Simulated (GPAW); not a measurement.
Crystal: NbRu.

```
CELL_PARAMETERS angstrom
3.18400 0.00000 0.00000
0.00000 3.18400 0.00000
0.00000 0.00000 3.18400
ATOMIC_POSITIONS crystal
Ru 0.50000 0.50000 0.50000
Nb 0.00000 0.00000 0.00000
```

| Item | Value |
| --- | --- |
| Program | GPAW 26.7.0 |
| Task | relaxation of cell and atoms |
| Functional | PBEsol |
| Dispersion | D4 |
| Potentials or basis | PAW data sets generated in the run's folder for this functional |
| Cutoff | 600 eV |
| Basis | pw |
| k mesh | 8 × 8 × 8 |
| Occupations | fermi-dirac, width 0.05 eV |
| Spin | no spin polarisation |

At the start: pressure -12.4 GPa; volume 16.14 Å³/atom.

Task: How do energy, volume and symmetry change on relaxing?

Result: Over 4 steps the energy falls by 34.3 meV/atom and the volume is 15.29 Å³/atom (-5.3 %); space group Pm-3m (No. 221, to 0.05 Å).

The path:
| step | energy change (eV) | largest force (eV/Å) | pressure (GPa) | volume (Å³) |
| --- | --- | --- | --- | --- |
| 1 | 0.0000 | 0.0000 | -12.44 | 32.28 |
| 2 | -0.0510 | 0.0000 | -6.67 | 31.42 |
| 3 | -0.0686 | 0.0000 | 0.45 | 30.52 |
| 4 | -0.0687 | 0.0000 | -0.01 | 30.57 |

Final structure:
```cif
data_structure
_symmetry_space_group_name_H-M 'P 1'
_symmetry_Int_Tables_number 1
_cell_length_a 3.1269
_cell_length_b 3.1269
_cell_length_c 3.1269
_cell_angle_alpha 90.000
_cell_angle_beta 90.000
_cell_angle_gamma 90.000
_cell_volume 30.57
loop_
_atom_site_label
_atom_site_type_symbol
_atom_site_fract_x
_atom_site_fract_y
_atom_site_fract_z
_atom_site_occupancy
Ru1 Ru 0.50000 0.50000 0.50000 1
Nb1 Nb 0.00000 0.00000 0.00000 1
```

Caveat: the real-space grid changes only in steps as the cell moves; pairwise dispersion overbinds metals, which lowers pressure and volume.

The PBEsol+D4 cell relaxation behind this (2 atoms in its input) took 83 s of wall time on one thread of Arm Neoverse V1. The host was shared with other jobs, which can slow a run.
